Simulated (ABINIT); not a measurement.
TiSe2:

```
CELL_PARAMETERS angstrom
3.53600 0.00000 0.00000
-1.76800 3.06227 0.00000
0.00000 0.00000 6.00400
ATOMIC_POSITIONS crystal
Se 0.66667 0.33333 0.74480
Se 0.33333 0.66667 0.25520
Ti 0.00000 0.00000 0.00000
```

Base run:

```yaml
Program: ABINIT 10.8.3 (patched build)
Functional: PBEsol
Potentials_or_basis: JTH PAW PBE v2.0
Cutoff: 408 eV
k_mesh: 9 × 9 × 5
Occupations: fermi-dirac, width 0.05 eV
Spin: no spin polarisation
```

Its results: band gap on the k mesh none (metal or under the smearing width); pressure -2.2 GPa; largest force 0.073 eV/Å.

Question: After a change of settings the same cell gave: band gap on the k mesh none (metal or under the smearing width); pressure 5.5 GPa; largest force 0.320 eV/Å. Which change was it?
A. functional from PBEsol to RPBE
B. functional from PBEsol to rPW86PBE
C. functional from PBEsol to LDA-VWN; potentials or basis from JTH PAW PBE v2.0 to JTH PAW LDA v2.0
D. k mesh from 9 × 9 × 5 to 12 × 12 × 6

Answer: B.

Caveats: the PAW data sets were made with another functional, which shifts forces and pressure a little; this functional lacks dispersion, which binds the layers, so the pressure and a relaxed spacing across them are unreliable (some runs).

Cost: 12 timed runs behind this (inputs of 3 atoms) needed 13 to 91 s of wall time each (median 69 s), on one thread of Arm Neoverse V1. Among them: PBE single point, 13 s; LDA band structure, 62 s; LDA-VWN band structure, 77 s; rPW86PBE band structure, 91 s. The times give a sense of scale, and aren't a controlled comparison. The hosts were shared, so the times are rough.
